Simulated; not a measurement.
## Two states of CrF$_{3}$

```
CELL_PARAMETERS angstrom
2.31875 1.33873 4.37245
-2.31875 1.33873 4.37245
0.00000 -2.67746 4.37245
ATOMIC_POSITIONS crystal
Cr 0.00000 0.00000 0.00000
Cr 0.50000 0.50000 0.50000
F 0.90800 0.59200 0.25000
F 0.25000 0.90800 0.59200
F 0.59200 0.25000 0.90800
F 0.09200 0.40800 0.75000
F 0.75000 0.09200 0.40800
F 0.40800 0.75000 0.09200
```

The numbers come from plane-wave PAW DFT: PBE, with U_eff = 5.07 eV on Cr d (all-electron-ortho-atomic projectors), 420 eV, 5×5×5 Γ-centred k points, gaussian occupations (width 0.2659 eV). Nothing was relaxed.

State A: Cr1 down, Cr2 down (collinear spin). State B: Cr1 up, Cr2 down (collinear spin).

Problem. Which state is lower, and how do they differ?

Solution. State A is lower by 1.7 meV an atom at zero smearing.

```
state  free energy (meV/atom)  largest moment in a small sphere (μB)  net moment (μB/cell)  gap on mesh (eV)  pressure (GPa)  largest force (eV/Å)
    A                     0.0                                   2.39                  6.00              3.70            20.9                  0.54
    B                     1.7                                   2.36                  0.00              4.42            20.7                  0.51
```

Origin: a database entry at a rescaled volume. Caveats: atoms or cell far from equilibrium; wide smearing; an odd or shifted mesh can miss the band edges, so this level's true gap may be smaller.

Time and hardware: of two timed runs behind this (inputs of 8 atoms), the shorter took 58 s of wall time and the longer 1.9 min, on one thread (processor not recorded). The program was a development build.
